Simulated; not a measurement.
# Random displacements in GaN

Computed with DFT LDA, scalar-relativistic, plane waves, PAW. The runs took a 420 eV cutoff, a Γ-centred 6×6×6 mesh and Gaussian smearing (0.05 eV). No spin polarisation. Energies are free energies at this smearing, counted from the undisturbed cell; pressure is positive in compression.

Zero of the scan (as given, not relaxed at this level; this zinc-blende form isn't the usual structure):

```
Ga N
1.0
     4.50700    0.00000    0.00000
     0.00000   -4.50700    0.00000
     0.00000    0.00000   -4.50700
Ga N
4 4
Direct
  0.00000 0.50000 0.50000
  0.50000 0.00000 0.50000
  0.50000 0.50000 0.00000
  0.00000 0.00000 0.00000
  0.75000 0.75000 0.75000
  0.25000 0.25000 0.75000
  0.25000 0.75000 0.25000
  0.75000 0.25000 0.25000
```

The atoms are displaced (Å, in the unstrained cell):

```
atom ux uy uz
 Ga1  -0.235  -0.138   0.012
 Ga2   0.269  -0.044  -0.204
 Ga3  -0.193  -0.025   0.201
 Ga4  -0.108   0.024  -0.218
  N5   0.169   0.164  -0.043
  N6   0.044   0.277   0.241
  N7  -0.005  -0.127  -0.127
  N8   0.058  -0.130   0.140
```

Strain (Voigt, engineering shear): (0.0310, 0.0096, 0.0375, -0.0203, -0.0115, 0.0413).

Task: What are the energy change, the stress and the forces?

Result: ΔE = 552.7 meV/atom; stress (xx, yy, zz, yz, xz, xy; compression positive) (-11.19, -6.29, -8.69, 7.90, 9.14, 3.27) GPa; gap on the mesh 0.45 eV.
```csv
atom,Fx (eV/Å),Fy,Fz
Ga1,5.47,3.46,4.85
Ga2,-0.58,1.02,2.82
Ga3,-0.23,0.82,-1.56
Ga4,2.85,0.54,1.67
N5,-4.20,-4.20,-4.30
N6,-1.93,-3.29,-3.46
N7,0.29,1.42,1.32
N8,-1.67,0.23,-1.34
```

Cost: 1 run of about 0.89 core-minutes, on Arm Neoverse V1 (shared hosts).